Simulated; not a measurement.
# K3VS4, one structure, two calculations

Cell: a computed structure from the Materials Project (it need not be an observed phase) whose atoms were relaxed with PBE, the cell held.

Space group Pnma (No. 62); a = 9.1511, b = 10.5830, c = 9.2085 Å.

```
site  Wyckoff  site symmetry       x       y       z
  K1       8d              1  0.0531  0.9550  0.2077
  K2       4c            .m.  0.1381  0.2500  0.4167
   V       4c            .m.  0.7833  0.7500  0.0144
 S17       8d              1  0.3317  0.0819  0.0510
 S18       4c            .m.  0.1975  0.2500  0.7520
 S22       4c            .m.  0.9997  0.2500  0.0798
```

One atom of each set is listed.

First run. Method: Kohn–Sham DFT, PBE, plane waves and PAW, scalar-relativistic, 420 eV cutoff, Γ-centred 3×3×3 k-points, Fermi–Dirac smearing 0.02 eV.

```
site  V_zz (10²¹ V/m²)     η
  K1              1.23  0.67
  K2              1.58  0.62
   V             -0.66  0.72
 S17              0.83  0.13
 S18              1.67  0.44
 S22              0.80  0.66
```

Second run. The same atoms and settings, except that the functional is LDA.

Q: What does the second run give?

A: 

```
site   V_zz     η  change of V_zz
  K1   1.16  0.74           -0.07
  K2   1.46  0.58           -0.12
   V  -0.65  0.75           +0.01
 S17   0.36  0.12           -0.47
 S18   1.13  0.69           -0.54
 S22  -0.39  0.70               –
```

The largest change of V_zz along a kept axis is on S18, from 1.67 to 1.13. In per cent, |V_zz| changes by -8 to -6 on K, -1 on V, -57 to -32 on S (all sites that start above 0.5, bar those whose gradient vanishes or changes sign or whose main axis turns by over 40°). Where |V_zz| stays above 0.1 and the axes keep their order, η moves most on S18, from 0.44 to 0.69. On S22 the largest principal value lies along another axis in the second run, so the two V_zz can't be compared directly.

For the second run: The largest force is 0.4 eV/Å, so the atoms aren't at the calculated equilibrium and relaxing them would move these values.

Run times: of two timed runs behind this (inputs of 32 atoms), the shorter took 33 s of wall time and the longer 75 s, on 4 threads of Arm Neoverse V2 or Intel Xeon Platinum 8375C (Ice Lake). Launch command: `dft run input.yaml --threads 4 --pin off --max-ram 10240MiB --backend cpu --events-out ev --progress --plain --runs-dir out`. The hosts were shared, and the program was a development build.
